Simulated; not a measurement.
CsO

The computed numbers are results of PBEsol, scalar-relativistic (no spin polarisation) in a plane-wave PAW code at 420 eV, Γ-centred 8×8×8 mesh, 0.05 eV Gaussian smearing. The datasets are the program's generated set soft_2.

```xyz
4
Lattice="-2.1359 3.1823 3.7196 2.1359 -3.1823 3.7196 2.1359 3.1823 -3.7196" Properties=species:S:1:pos:R:3 pbc="T T T"
Cs    0.0000    0.0000    1.8949
Cs    0.0000    0.0000    5.5443
O     0.0000    3.9235    0.0000
O     0.0000    2.4411    0.0000
```

The chain of runs began from a cell as deposited in COD, expanded in volume.

Cell and atoms are those of this level's equilibrium.

Path: Γ–X–F2 | Σ0–Γ–Y0 | U0–X | Γ–R–W–S–Γ–T–W, with Γ = (0.000, 0.000, 0.000), X = (0.500, 0.500, -0.500), F2 = (0.332, 0.668, -0.332), Σ0 = (-0.332, 0.332, 0.332), Y0 = (0.433, -0.433, 0.433), U0 = (0.567, 0.433, -0.433), R = (0.000, 0.500, 0.000), W = (0.250, 0.250, 0.250), S = (0.500, 0.000, 0.000), T = (0.000, 0.000, 0.500) in reciprocal vectors of the calculation's cell.

Q: Is it a metal or an insulator, and if it has a gap, where are the band edges on this path?

A: An insulator with a gap of 1.72 eV on the path, the valence band topping at Γ and the conduction band bottoming between Γ and Y0; the smallest direct gap is 1.79 eV.

Bands as a text map, energy in eV from the Fermi level (dashes), each leg drawn with the same width:
```
  3.71 |     **   *    **   ***     **  *          **  *     ***       
  3.43 |*        ******  ***   ***    **     *    *     *****   ***    
  3.14 | *  * ****             ** ***    *    **** *****           ****
  2.86 |    ********** *         *****      ** *  ** ****     *    **  
  2.57 |   *          *     *  ****       **  * ***     **   * ****  **
  2.29 | * *            *   *           **    ****           ***  *****
  2.00 |* *            * *** **       **  ****    **     ****   ****   
  1.71 |         ****** *               **          ****    * ****     
  1.43 | ***    *       ** *  *        **               * *  *         
  1.14 |**  ****         **  * *********                 * **          
  0.86 |*                 ***         *                   **           
  0.57 |                                                               
  0.29 |                                                               
  0.00 |---------------------------------------------------------------
 -0.29 |                                                               
 -0.57 |                                                               
 -0.86 |**              ****          **                  ***          
 -1.14 |  *            *    *           ****            **   *         
 -1.43 |  *************     **********      *************     *      **
 -1.71 |**      ***   ******          *************      **************
 -2.00 |                                                               
 -2.29 |                                                               
 -2.57 |                                                               
 -2.86 |                                                               
 -3.14 |                                                               
 -3.43 |                                                               
 -3.71 |                                                               
 -4.00 |                                                               
        Γ    X     FΣ     Γ    YU    XΓ    R    W     S    Γ    T     W
```

Semilocal functionals underestimate band gaps, commonly by a third or more. For elements this heavy, spin–orbit coupling would shift levels and gaps; it isn't included here.

Cost: the PBEsol single point behind this (4 atoms in its input) took 25 s of wall time on 4 threads (processor not recorded). The program was a development build.
